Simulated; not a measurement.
Wanted: the native input for a run.

| Item | Value |
| --- | --- |
| Task | band structure |
| Functional | PBEsol |
| Potentials or basis | built-in PAW |
| Cutoff | 420 eV (not typed: the program's choice for these potentials) |
| k mesh | 7 × 7 × 7 |
| Occupations | fermi-dirac, width 0.05 eV |
| Spin | no spin polarisation |
| Path | [["G", "X", "S", "R", "A", "Z", "G", "Y", "X1", "A1", "T", "Y"], ["Z", "T"]] |
| Points for each segment of the path | 14 |

The system is YSi.

```
Y Si
1.0
     2.14330   -5.28377    0.00000
     2.14330    5.28377    0.00000
     0.00000    0.00000    3.83365
Y Si
2 2
Cartesian
  2.1433 -3.7977 0.9584
  2.1433 3.7977 2.8752
  2.1433 -0.7981 0.9584
  2.1433 0.7981 2.8752
```

The cell is a database's computed one.

These files were run (other wordings do the same):

input.yaml

```yaml
crystal:
  lattice:
    - [2.1432990152, -5.2837738283, 0.0]
    - [2.1432990152, 5.2837738283, 0.0]
    - [0.0, 0.0, 3.83365494]
  atoms:
    - { symbol: "Y", position: [0.85937218, 0.14062782, 0.25] }
    - { symbol: "Y", position: [0.14062782, 0.85937218, 0.75] }
    - { symbol: Si, position: [0.57552388, 0.42447612, 0.25] }
    - { symbol: Si, position: [0.42447612, 0.57552388, 0.75] }
hamiltonian:
  xc: pbesol
  pseudopotentials: { kind: paw }
kpoints:
  mp_grid: { grid: [7, 7, 7] }
  band_path:
    path:
      - [[0.0, 0.0, 0.0], [0.2911355301, 0.2911355301, 0.0], [0.0, 0.5, 0.0], [0.0, 0.5, 0.5], [0.2911355301, 0.2911355301, 0.5], [0.0, 0.0, 0.5], [0.0, 0.0, 0.0], [-0.5, 0.5, 0.0], [-0.2911355301, 0.7088644699, 0.0], [-0.2911355301, 0.7088644699, 0.5], [-0.5, 0.5, 0.5], [-0.5, 0.5, 0.0]]
      - [[0.0, 0.0, 0.5], [-0.5, 0.5, 0.5]]
    npoints: 14
scf:
  occupations: { method: fermi_dirac, width: 0.05 }
  n_extra_bands: 10
output:
  forces: true
  stress: true
  eigenvalues: true
  fatbands: false
  write_density: true
  write_potential: true
  elf: true
  volumetric_format: npy
```

Potentials or basis: built-in PAW.

The run is started by

```sh
$ dft run input.yaml --threads 2 --pin off --max-ram 5632MiB --backend cpu --events-out ev --progress --plain --runs-dir out
```

Results of the run:

The pressure is -2.7 GPa and the largest force is 0.069 eV/Å. The band gap on the k mesh is none (metal or under the smearing width).

Caveat: the PAW data sets come from PBE, with cores solved anew for the run's functional, which leaves a small shift of forces and pressure.

Run time: 4.7 s on 2 threads of Intel(R) Xeon(R) Platinum 8488C (Sapphire Rapids), with other jobs on the host, peak memory 0.53 GiB.
